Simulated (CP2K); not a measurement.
WN2:

```
W N
1.0
     2.91641    0.00000    0.00000
    -1.45821    2.52569    0.00000
     0.00000    0.00000    3.90111
W N
1 2
Direct
  0.66667 0.33333 0.50000
  0.00000 0.00000 0.18175
  0.00000 0.00000 0.81825
```

The cell comes from a database or a generator and needn't be the stable form of this composition.

Program: CP2K 2026.2. Alike in all runs: task band structure; no spin polarisation; cell as given; k mesh 10 × 10 × 7.

Question: Order these runs on this cell by their pressure, lowest first.
A. level PBE; potentials or basis POTENTIAL_UZH W GTH-PBE-q14, N GTH-PBE-q5; TZVP-MOLOPT-PBE-GTH basis; smearing fermi-dirac 0.05 eV; EPS_DEFAULT 1.0E-10; points a segment of the path (NPOINTS) 6; bands added on the path 6
B. level PBEsol; potentials or basis POTENTIAL_UZH W GTH-PBE-q14, N GTH-PBE-q5; TZVP-MOLOPT-PBE-GTH basis; smearing fermi-dirac 0.0259 eV; EPS_DEFAULT 1.0E-9; points a segment of the path (NPOINTS) 10; bands added on the path 2
C. level LDA; potentials or basis GTH_POTENTIALS W GTH-PADE-q14, N GTH-PADE-q5; TZVP-MOLOPT-PBE-GTH basis; smearing fermi-dirac 0.01 eV; EPS_DEFAULT 1.0E-9; points a segment of the path (NPOINTS) 6; bands added on the path 6

Answer: C (-71.4 GPa), B (-5.9 GPa), A (1.2 GPa).

Caveats: the basis of atomic orbitals isn't converged, which shifts pressures, moduli and gaps; the potentials were made for another functional, which shifts forces and pressure (some runs); the pressure on the cell as given is tens of GPa (some runs).

Wall times with 3 atoms in the input: PBEsol band structure, 73 s; LDA band structure, 79 s; PBE band structure, 95 s. They ran on one thread of Arm Neoverse V1. Launch command: `OMP_NUM_THREADS=1 cp2k.psmp -i wn2_bands.inp -o wn2_bands.out`. This isn't a like-for-like benchmark. The hosts were shared with other jobs.
